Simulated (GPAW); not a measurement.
# TePd (P6_3/mmc) in GPAW: convergence with plane-wave cutoff (eV)

Aim: find how far plane-wave cutoff (eV) must go before the results for TePd settle, at PBEsol. This setting moves, with any that are tied to it; all else stays.

All numbers are computed with GPAW 26.7.0; they aren't measurements. Logs are shortened: lines on timing, memory, paths and dates and some standing lists are left out, and cuts for length are marked. The log counts tension as positive stress, the text compression.

## Step 1: The structure

The structure is hexagonal, space group P6_3/mmc (No. 194). The conventional cell has a = 4.152 Å, b = 4.152 Å, c = 5.672 Å, α = 90.00°, β = 90.00°, γ = 120.00°. Around Te (site symmetry -6m2) lie 6 Pd at 2.79 Å. Pd (site symmetry -3m) has 6 Te at 2.79 Å and 2 Pd at 2.84 Å as nearest neighbours.

## Step 2: With plane-wave cutoff (eV) 200

run.py

```python
from ase import Atoms
from ase.dft.bandgap import bandgap
from ase.io import write
from ase.units import GPa
from gpaw import GPAW, PW, setup_paths

setup_paths.insert(0, '.')

atoms = Atoms(['Te', 'Te', 'Pd', 'Pd'],
              cell=[[4.1521, 0.0, 0.0],
                    [-2.07605, 3.5958240791, 0.0],
                    [0.0, 0.0, 5.6719]],
              scaled_positions=[[0.6666666667, 0.3333333333, 0.75],
                                [0.3333333333, 0.6666666667, 0.25],
                                [0.0, 0.0, 0.5],
                                [0.0, 0.0, 0.0]],
              pbc=True)

calc = GPAW(mode=PW(200),
            xc='PBEsol',
            kpts={'size': (5, 5, 3), 'gamma': True},
            occupations={'name': 'fermi-dirac', 'width': 0.05},
            nbands=39,
            convergence={'density': 1e-05, 'energy': 1e-05},
            maxiter=100,
            txt='gpaw.txt')
atoms.calc = calc
energy = atoms.get_potential_energy()
forces = atoms.get_forces()
stress = atoms.get_stress()
calc.write('gs.gpw')
write('result.traj', atoms)
print(f'Energy: {energy:.6f} eV')
print('Forces (eV/A):')
print(forces.round(4))
print('Stress (GPa):', (stress / GPa).round(3))
print('Fermi level:', round(calc.get_fermi_level(), 4), 'eV')
print(f'Gap: {bandgap(calc)[0]:.4f} eV, direct: {bandgap(calc, direct=True)[0]:.4f} eV')
```

Potentials or basis: PAW data sets generated in the run's folder for this functional, pw.

Started as:

```bash
$ gpaw-setup -f PBEsol Pd Te
$ OMP_NUM_THREADS=1 python run.py
```

It took 13 s on 1 thread of Arm Neoverse V1, shared host; peak memory 0.13 GiB.

Results:

```yaml
Free_energy: -16.5545 eV
Pressure: -4.0 GPa
Band_gap_on_the_k_mesh: none (metal or under the smearing width)
```

## Step 3: With plane-wave cutoff (eV) 250

Changes to run.py since step 2:

```diff
@@ -18,3 +18,3 @@
 
-calc = GPAW(mode=PW(200),
+calc = GPAW(mode=PW(250),
             xc='PBEsol',
```

Potentials or basis: PAW data sets generated in the run's folder for this functional, pw.

Started as:

```bash
$ gpaw-setup -f PBEsol Pd Te
$ OMP_NUM_THREADS=1 python run.py
```

Run time: 16 s. Hardware: 1 thread of Arm Neoverse V1, shared host; peak memory 0.14 GiB.

Results:

| Item | Value |
| --- | --- |
| Free energy | -16.8708 eV |
| Pressure | -3.6 GPa |
| Band gap on the k mesh | none (metal or under the smearing width) |

## Step 4: With plane-wave cutoff (eV) 300

Changes to run.py since step 3:

```diff
@@ -18,3 +18,3 @@
 
-calc = GPAW(mode=PW(250),
+calc = GPAW(mode=PW(300),
             xc='PBEsol',
```

Started as:

```bash
$ gpaw-setup -f PBEsol Pd Te
$ OMP_NUM_THREADS=1 python run.py
```

Run time: 20 s. Hardware: 1 thread of Arm Neoverse V1, shared host; peak memory 0.14 GiB.

Results:

| Item | Value |
| --- | --- |
| Free energy | -17.2957 eV |
| Pressure | -4.5 GPa |
| Band gap on the k mesh | none (metal or under the smearing width) |

## Step 5: With plane-wave cutoff (eV) 350

Changes to run.py since step 4:

```diff
@@ -18,3 +18,3 @@
 
-calc = GPAW(mode=PW(300),
+calc = GPAW(mode=PW(350),
             xc='PBEsol',
```

Started as:

```bash
$ gpaw-setup -f PBEsol Pd Te
$ OMP_NUM_THREADS=1 python run.py
```

Run time: 21 s. Hardware: 1 thread of Arm Neoverse V1, shared host; peak memory 0.15 GiB.

Results:

- Free energy: -17.6404 eV
- Pressure: -3.5 GPa
- Band gap on the k mesh: none (metal or under the smearing width)

## Step 6: With plane-wave cutoff (eV) 400

Changes to run.py since step 5:

```diff
@@ -18,3 +18,3 @@
 
-calc = GPAW(mode=PW(350),
+calc = GPAW(mode=PW(400),
             xc='PBEsol',
```

Potentials or basis: PAW data sets generated in the run's folder for this functional, pw.

Started as:

```bash
$ gpaw-setup -f PBEsol Pd Te
$ OMP_NUM_THREADS=1 python run.py
```

Wall time 22 s (1 thread of Arm Neoverse V1, shared host); peak memory 0.16 GiB.

What came out:

```
Free energy            : -17.8213 eV
Pressure               : -2.4 GPa
Band gap on the k mesh : none (metal or under the smearing width)
```

## Step 7: With plane-wave cutoff (eV) 500

Changes to run.py since step 6:

```diff
@@ -18,3 +18,3 @@
 
-calc = GPAW(mode=PW(400),
+calc = GPAW(mode=PW(500),
             xc='PBEsol',
```

Started as:

```bash
$ gpaw-setup -f PBEsol Pd Te
$ OMP_NUM_THREADS=1 python run.py
```

Run time: 33 s. Hardware: 1 thread of Arm Neoverse V1, shared host; peak memory 0.17 GiB.

Results (log left out):

- Free energy: -17.9186 eV
- Pressure: -1.4 GPa
- Band gap on the k mesh: none (metal or under the smearing width)

## Step 8: With plane-wave cutoff (eV) 600

Changes to run.py since step 7:

```diff
@@ -18,3 +18,3 @@
 
-calc = GPAW(mode=PW(500),
+calc = GPAW(mode=PW(600),
             xc='PBEsol',
```

Started as:

```bash
$ gpaw-setup -f PBEsol Pd Te
$ OMP_NUM_THREADS=1 python run.py
```

Run time: 38 s. Hardware: 1 thread of Arm Neoverse V1, shared host; peak memory 0.19 GiB.

It converged, with:

| Property | Result |
| --- | --- |
| Free energy | -17.9272 eV |
| Pressure | -1.3 GPa |
| Band gap on the k mesh | none (metal or under the smearing width) |

## Step 9: With plane-wave cutoff (eV) 800

Changes to run.py since step 8:

```diff
@@ -18,3 +18,3 @@
 
-calc = GPAW(mode=PW(600),
+calc = GPAW(mode=PW(800),
             xc='PBEsol',
```

Potentials or basis: PAW data sets generated in the run's folder for this functional, pw.

Started as:

```bash
$ gpaw-setup -f PBEsol Pd Te
$ OMP_NUM_THREADS=1 python run.py
```

Wall time 53 s (1 thread of Arm Neoverse V1, shared host); peak memory 0.23 GiB.

It converged, with:

```yaml
Free_energy: -17.9277 eV
Pressure: -1.3 GPa
Band_gap_on_the_k_mesh: none (metal or under the smearing width)
```

## Step 10: With plane-wave cutoff (eV) 1000

Changes to run.py since step 9:

```diff
@@ -18,3 +18,3 @@
 
-calc = GPAW(mode=PW(800),
+calc = GPAW(mode=PW(1000),
             xc='PBEsol',
```

Potentials or basis: PAW data sets generated in the run's folder for this functional, pw.

Started as:

```bash
$ gpaw-setup -f PBEsol Pd Te
$ OMP_NUM_THREADS=1 python run.py
```

gpaw.txt:

```text
__  _  _
 | _ |_)|_||  |
 |__||  | ||/\| - 26.7.0

Input parameters:
  mode=PW(ecut=1000.0),
  convergence={'density': 1e-05, 'energy': 1e-05},
  kpts=MonkhorstPack(size=(5, 5, 3), gamma=True),
  maxiter=100,
  nbands=39,
  occupations=Occupations(name='fermi-dirac', width=0.05),
  xc=XC(name='PBEsol')

Diagonalizing LCAO Hamiltonian
Converting LCAO to pw mode

             Te

       PdTe

       Pd

Atoms  # Å, Bohr magnetons
|   | symbol |         x |        y |        z |    initial magnetic moments |
|---|--------|-----------|----------|----------|-----------------------------|
| 0 |     Te |  2.076050 | 1.198608 | 4.253925 | ( 0.0000,  0.0000,  0.0000) |
| 1 |     Te | -0.000000 | 2.397216 | 1.417975 | ( 0.0000,  0.0000,  0.0000) |
| 2 |     Pd |  0.000000 | 0.000000 | 2.835950 | ( 0.0000,  0.0000,  0.0000) |
| 3 |     Pd |  0.000000 | 0.000000 | 0.000000 | ( 0.0000,  0.0000,  0.0000) |

Unit cell  # Å
| periodic |         x |        y |        z |  lengths |     angles |
|----------|-----------|----------|----------|----------|------------|
|      yes |  4.152100 | 0.000000 | 0.000000 | 4.152100 |  90.000000 |
|      yes | -2.076050 | 3.595824 | 0.000000 | 4.152100 |  90.000000 |
|      yes |  0.000000 | 0.000000 | 5.671900 | 5.671900 | 120.000000 |

Number of symmetries: 12
Symmetry operations  # r_c * U_cc + t_c -> r_c
|    | kind |            matrix            |
|----|------|------------------------------|
|  0 |  σ   |  1, 1, 0,  0,-1, 0,  0, 0, 1 |
|  1 |  S6  |  1, 1, 0, -1, 0, 0,  0, 0,-1 |
|  2 |  E   |  1, 0, 0,  0, 1, 0,  0, 0, 1 |
|  3 |  C2  |  1, 0, 0, -1,-1, 0,  0, 0,-1 |
|  4 |  C2  |  0, 1, 0,  1, 0, 0,  0, 0,-1 |
|  5 |  C3  |  0, 1, 0, -1,-1, 0,  0, 0, 1 |
|  6 |  S6  |  0,-1, 0,  1, 1, 0,  0, 0,-1 |
|  7 |  σ   |  0,-1, 0, -1, 0, 0,  0, 0, 1 |
|  8 |  σ   | -1, 0, 0,  1, 1, 0,  0, 0, 1 |
|  9 |  i   | -1, 0, 0,  0,-1, 0,  0, 0,-1 |
| 10 |  C3  | -1,-1, 0,  1, 0, 0,  0, 0, 1 |
| 11 |  C2  | -1,-1, 0,  0, 1, 0,  0, 0,-1 |

BZ-sampling:
[... 105 lines left out ...]
  Maximum mixing coefficient: 0.75
  Old densities: 10
  SVD Regularization: 0.005
  Good broyden scale: 1.0
  Trust region scale: 1.0
  Backstep threshold: 4.0
  History deletion threshold: 6.0
  Fourier metric: weight=20.0, sigma=0.015

occupation numbers:
  Fermi-Dirac:
    width: 0.0500  # eV

poisson solver:
  ecut: 8000.0  # eV

xc functional:
  name: PBEsol with 2 nearest neighbor stencil

convergence criteria:
- Maximum integral of absolute [dens]ity change: 1e-05 electrons / valence electron
- Maximum [total energy] change in last 3 cyles: 1e-05 eV / valence electron
- Maximum integral of absolute [eigenst]ate change: 4e-08 eV^2 / valence electron
maximum number of iterations: 100

SCF iterations
|iter     | |      energy | eigst |  dens |
|---------|-|-------------|-------|-------|
|iter:   1| |  -21.131798 | +0.78 |       |
|iter:   2| |  -20.108936 | -1.03 | -0.96 |
|iter:   3| |  -18.418250 | -0.60 | -1.03 |
|iter:   4| |  -17.931504 | -1.67 | -1.49 |
|iter:   5| |  -17.922547 | -3.05 | -1.97 |
|iter:   6| |  -17.914546 | -3.54 | -2.34 |
|iter:   7| |  -17.913631 | -4.33 | -2.73 |
|iter:   8| |  -17.913573 | -5.24 | -3.18 |
|iter:   9| |  -17.913576c| -6.57 | -3.90 |
|iter:  10| |  -17.913576c| -7.22 | -4.28 |
|iter:  11| |  -17.913576c| -7.87c| -5.30c|

Converged in 11 steps
Energy contributions relative to reference atoms: (reference = -643745.017528)

Energy contributions:
  Kinetic:           3.357512
  Coulomb:         -10.794270
  Zero:             -0.218406
  External:          0.000000
  Xc:              -10.244392
  Entropy:          -0.028040
  Spinorbit:         0.000000
  ----------------------------
  Free energy:     -17.927597
  Extrapolated:    -17.913576

dipole moment: (-12.291418, -21.289360, -16.790549)  # |e|*Ang

Fermi level: 8.918
Eigenvalues  # (at kpt = [0.000, 0.000, 0.000])
| band index |      eig [eV] | occ [0-2] |
|------------|---------------|-----------|
|          0 |       -41.650 |     2.000 |
|        ... |               |           |
|         13 |         5.118 |     2.000 |
|         14 |         5.582 |     2.000 |
|         15 |         5.582 |     2.000 |
|         16 |         6.630 |     2.000 |
|         17 |         6.630 |     2.000 |
|         18 |         7.672 |     2.000 |
[... 8 lines left out ...]
|         27 |        13.982 |     0.000 |
|         28 |        16.958 |     0.000 |
|        ... |               |           |
|         38 |        20.708 |     0.000 |

No gap
No difference between direct/indirect transitions

Forces  # eV/Ang
|        x |        y |        z |
|----------|----------|----------|
| -0.00000 |  0.00000 | -0.00023 |  # Te   0
|  0.00000 | -0.00000 |  0.00023 |  # Te   1
|  0.00000 |  0.00000 |  0.00000 |  # Pd   2
| -0.00000 | -0.00000 |  0.00000 |  # Pd   3

Stress tensor  # eV/Ang^3
|        x |        y |        z |
|----------|----------|----------|
| 0.005978 | 0.000000 | 0.000000 |
| 0.000000 | 0.005978 | 0.000000 |
| 0.000000 | 0.000000 | 0.011563 |

# Writing to gs.gpw (mode='')
```

It took 61 s on 1 thread of Arm Neoverse V1, shared host; peak memory 0.27 GiB.

What came out:

```yaml
Free_energy: -17.9276 eV
Pressure: -1.3 GPa
Band_gap_on_the_k_mesh: none (metal or under the smearing width)
```

## Step 11: Result

```tsv
plane-wave cutoff (eV)	energy less the tightest run, at zero smearing (meV/atom)	pressure (GPa)	SCF cycles	CPU time (s)	peak memory (GiB)
200	343.26	-4.05	11	13	0.13
250	264.17	-3.60	11	16	0.14
300	157.98	-4.47	11	20	0.14
350	71.79	-3.54	11	21	0.15
400	26.58	-2.39	11	22	0.16
500	2.25	-1.40	11	33	0.17
600	0.10	-1.27	11	38	0.19
800	-0.02	-1.26	11	53	0.23
1000	0.00	-1.26	11	61	0.27
```

Against the tightest run, the energy stays within 1 meV/atom from 600 on; the pressure stays within 0.1 GPa from 600 on. The tightest run that finished is the yardstick and may itself not be fully converged.

Caveats: all runs use coarse meshes.
